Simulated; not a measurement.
Crystal: EuFe2As2.

```
Eu As Fe
1.0
     0.00000    2.77730    6.02950
     2.74915    0.00000    6.02950
     2.74915    2.77730    0.00000
Eu As Fe
1 2 2
Direct
  0.00000 0.00000 0.00000
  0.63680 0.63680 0.36320
  0.36320 0.36320 0.63680
  0.25000 0.25000 0.25000
  0.75000 0.75000 0.75000
```

| Property | Result |
| --- | --- |
| Program | unnamed code |
| Task | relaxation of cell and atoms |
| Functional | BLYP |
| Dispersion | D4 |
| Potentials or basis | built-in PAW |
| Cutoff | 420 eV (not typed: the program's choice for these potentials) |
| k mesh | 7 × 7 × 7 |
| Occupations | fermi-dirac, width 0.05 eV |
| Spin | collinear spin, ferromagnetic start |
| Starting moments | [7.0, 0.0, 0.0, 3.0, 3.0] μB |

At the start: volume 18.41 Å³/atom.

Task: Where does the relaxation end?

Result: It ends after 9 steps and the volume is 17.02 Å³/atom (-7.6 %); space group I4/mmm (No. 139, to 0.05 Å); moment 6.78 μB per cell.

The path:
```tsv
step	energy change (eV)	largest force (eV/Å)	volume (Å³)
1	0.0000	0.7385	92.07
2	-0.1127	0.5615	86.91
3	-0.1442	0.0295	86.60
4	-0.1713	0.0292	86.34
5	-0.1915	0.5209	85.89
6	-0.2106	0.0558	85.61
7	-0.2122	0.0059	85.11
8	-0.2122	0.0002	85.08
9	-0.2098	0.0006	85.08
```

Final structure:
```xyz
5
Lattice="0.0000 2.7932 5.4528 2.7930 0.0000 5.4528 2.7930 2.7932 0.0000" Properties=species:S:1:pos:R:3 pbc="T T T"
Eu    0.0000    0.0000    0.0000
As    2.7930    2.7932    6.9823
As    2.7930    2.7932    3.9234
Fe    1.3965    1.3966    2.7264
Fe    4.1895    4.1898    8.1793
```

Caveat: the plane-wave basis is chosen anew once the cell has moved, so the energies of steps on either side of that aren't comparable; without U or exact exchange the f levels are misplaced, which can close gaps and shift moments and volumes; only a ferromagnetic start was run, and an antiferromagnetic order may lie lower in energy; the PAW data sets come from PBE, with cores solved anew for the run's functional, which leaves a small shift of forces and pressure.

Cost: the BLYP+D4 cell relaxation behind this (5 atoms in its input) took 2.4 min (wall time) on 2 threads of Intel Xeon 6975P-C (Granite Rapids), with a peak memory of 1 GiB. The command was `dft run input.yaml --threads 2 --pin off --max-ram 5632MiB --backend cpu --events-out ev --progress --plain --runs-dir out`. The host was shared, so the time is rough. The program was a development build.
